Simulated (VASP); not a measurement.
Input of a VASP 6.6.1 run:

Contents of INCAR:

```
  PREC = Accurate
  ENCUT = 520
  EDIFF = 1E-6
  ISMEAR = 0
  SIGMA = 0.014
  LREAL = F
  LASPH = T
  NELM = 150
  ALGO = Normal
  ISIF = 2
  LWAVE = F
  LCHARG = F
  ISPIN = 2
  MAGMOM = 7 7 0 0 0
  LORBIT = 11
  LMAXMIX = 6
  GGA = PE
```

Contents of KPOINTS:

```
Automatic mesh
0
Gamma
  8 8 5
```

The input POSCAR:

```
Eu2O3
1.0
    3.7882997899      0.0000000000      0.0000000000
   -1.8941498949      3.2807638552      0.0000000000
    0.0000000000      0.0000000000      5.8208371100
Eu O
2 3
Direct
    0.3333333333      0.6666666667      0.2424440900
    0.6666666667      0.3333333333      0.7575559100
    0.3333333333      0.6666666667      0.6511035700
    0.6666666667      0.3333333333      0.3488964300
    0.0000000000      0.0000000000      0.0000000000
```

Potentials or basis: VASP PAW PBE potentials, release 64 (Eu, O).

The run is started by

```sh
$ cat potpaw_PBE.64/Eu/POTCAR potpaw_PBE.64/O/POTCAR > POTCAR
$ mpirun -np 1 vasp_std > vasp.out
```

Q: Estimate the band gap on the k mesh.

A: None (metal or under the smearing width).

Q: What does it give for the site moments?

A: Eu +6.05; O -0.14, -0.19 μB.

Q: Predict the largest force.

A: 0.084 eV/Å.

Q: What does it give for the net moment?

A: 12.00 μB per cell.

Stress tensor (GPa, compression positive):
```
1.22 0.00 0.00
0.00 1.22 0.00
0.00 0.00 2.28
```

Caveat: spin-orbit coupling is left out, which moves the levels of the heavy elements; without U or exact exchange the f levels are misplaced, which can close gaps and shift moments and volumes. With open d or f shells a metallic result of PBE can be an artefact of self-interaction; +U or a hybrid may open a gap.

The PBE single point behind this (5 atoms in its input) needed 7 min of wall time on one MPI rank of Intel Xeon 6975P-C (Granite Rapids). The host was shared with other jobs, which can slow a run.
